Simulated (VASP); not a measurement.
# CdF₂: G0W0 on PBE

CdF₂, Fm-3m (no. 225), 3 atoms in the cell. PBE, GW; PAW potentials Cd_GW, F_GW (PBE set).

GW scheme: G0W0; Iterations: 1; Orbital cutoff (eV): 550; Response cutoff (eV): 300; Empty bands, in units of the plane waves under the response cutoff: 1.5; Frequency points: 32.

## Input

INCAR.step1:
```
ALGO = Normal
EDIFF = 1E-8
ENCUT = 550
GGA = PE
ISMEAR = 0
LASPH = T
LCHARG = F
LREAL = F
LWAVE = T
NELM = 150
PREC = Accurate
SIGMA = 0.05
```

INCAR.step2, as INCAR.step1 but for:
```
- ALGO = Normal
- NELM = 150
+ ALGO = Exact
+ ISTART = 1
+ LOPTICS = T
+ NBANDS = 704
+ NELM = 1
```

INCAR.step3:
```
ALGO = EVGW0
ENCUT = 550
ENCUTGW = 300
GGA = PE
ISMEAR = 0
ISTART = 1
LASPH = T
LCHARG = F
LREAL = F
LWAVE = F
NBANDS = 704
NBANDSGW = 17
NELMGW = 1
NOMEGA = 32
OMEGAMAX = 20
PREC = Accurate
PRECFOCK = Low
SIGMA = 0.05
```

KPOINTS:
```
k-points
0
Gamma
  4 4 4
```

POSCAR:
```
CdF2
1.0
    0.0000000000      2.6940000000      2.6940000000
    2.6940000000      0.0000000000      2.6940000000
    2.6940000000      2.6940000000      0.0000000000
Cd F
1 2
Direct
    0.0000000000      0.0000000000      0.0000000000
    0.7500000000      0.7500000000      0.7500000000
    0.2500000000      0.2500000000      0.2500000000
```

Commands (each step's output is kept before the next begins):
```
cat potpaw_PBE.64/Cd_GW/POTCAR potpaw_PBE.64/F_GW/POTCAR > POTCAR
cp INCAR.step1 INCAR
mpirun -np 4 vasp_std > vasp.out
cp INCAR.step2 INCAR
mpirun -np 4 vasp_std > vasp.out
cp INCAR.step3 INCAR
mpirun -np 4 vasp_std > vasp.out
```

## Result

- Quasiparticle gap on the mesh (eV): 5.56
- Gap of the starting point on the mesh (eV): 3.08
- Quasiparticle gap at the zone centre (eV): 6.39
- Starting gap at the zone centre (eV): 3.57
- Correction of the gap between the band edges on the mesh (eV): 2.48
- Shift of the valence top (eV): -1.82
- Shift of the conduction bottom (eV): 0.65
- Z of the valence top at the zone centre: 0.76

Levels near the gap:

| k point | band | start (eV) | quasiparticle (eV) |
|---|---|---|---|
| 0 0 0 | 10 | -0.18 | -1.91 |
| 0 0 0 | 11 | 0.31 | -1.85 |
| 0 0 0 | 12 | 0.31 | -1.85 |
| 0 0 0 | 13 | 0.31 | -1.85 |
| 0 0 0 | 14 | 3.89 | 4.54 |
| 0 0 0 | 15 | 13.49 | 14.39 |
| 0 0 0 | 16 | 13.49 | 14.39 |
| 0 0 0 | 17 | 13.49 | 14.39 |
| -0.25 0.5 0.25 | 10 | -0.72 | -2.70 |
| -0.25 0.5 0.25 | 11 | -0.72 | -2.70 |
| -0.25 0.5 0.25 | 12 | 0.20 | -1.52 |
| -0.25 0.5 0.25 | 13 | 0.81 | -1.01 |
| -0.25 0.5 0.25 | 14 | 8.89 | 10.16 |
| -0.25 0.5 0.25 | 15 | 12.31 | 12.99 |
| -0.25 0.5 0.25 | 16 | 12.50 | 13.62 |
| -0.25 0.5 0.25 | 17 | 12.50 | 13.62 |

VASP 6.6.1 took 435 s on 4 cores (Intel Xeon 6975P-C (Granite Rapids)), a shared host.
